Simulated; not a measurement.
## HfS₃: dependence on the set of potentials

Method: DFT PBE, scalar-relativistic, plane waves. The atoms stay where they are, in a cell that isn't relaxed at these levels; pressure is positive in compression. Spin–orbit coupling is left out, which matters for the gaps of heavy elements.

```
Hf S
1.0
     5.13401    0.00000    0.00000
     0.00000    3.59888    0.00000
    -1.20588    0.00000    9.08945
Hf S
2 6
Direct
  0.28558 0.75000 0.65136
  0.71442 0.25000 0.34864
  0.87573 0.75000 0.17818
  0.12427 0.25000 0.82182
  0.23770 0.25000 0.44810
  0.76230 0.75000 0.55190
  0.52716 0.25000 0.82195
  0.47284 0.75000 0.17805
```

| Quantity | Value |
| --- | --- |
| Γ-centred k-mesh | 6×8×4 |
| occupation rule | Gaussian smearing, 0.02 eV |
| spin treatment | unpolarised |

```
         set of potentials cutoff (eV) gap on mesh (eV) P (GPa) largest force (eV/Å)
         PAW (default set)          420              1.11      2.1                 0.461
norm-conserving potentials         1143              1.11      2.1                 0.439
```

(1) What do the runs give for PAW (harder set)?

## Answers

(1) They give:

```csv
set of potentials,cutoff (eV),gap on mesh (eV),P (GPa),largest force (eV/Å)
PAW (harder set),520,1.11,2.2,0.467
```

Cost: 3 timed runs behind this (PBE single point; inputs of 8 atoms) took 25 s to 3.8 min of wall time each, on 2 threads of Intel Xeon at 2.5 GHz (Skylake/Cascade Lake) or Intel Xeon at 2.7 GHz. Launch command: `dft run input.yaml --threads 2 --pin off --max-ram 5120MiB --backend cpu --events-out ev --progress --plain --runs-dir out`. The hosts were shared, so the times are rough. The program was a development build.
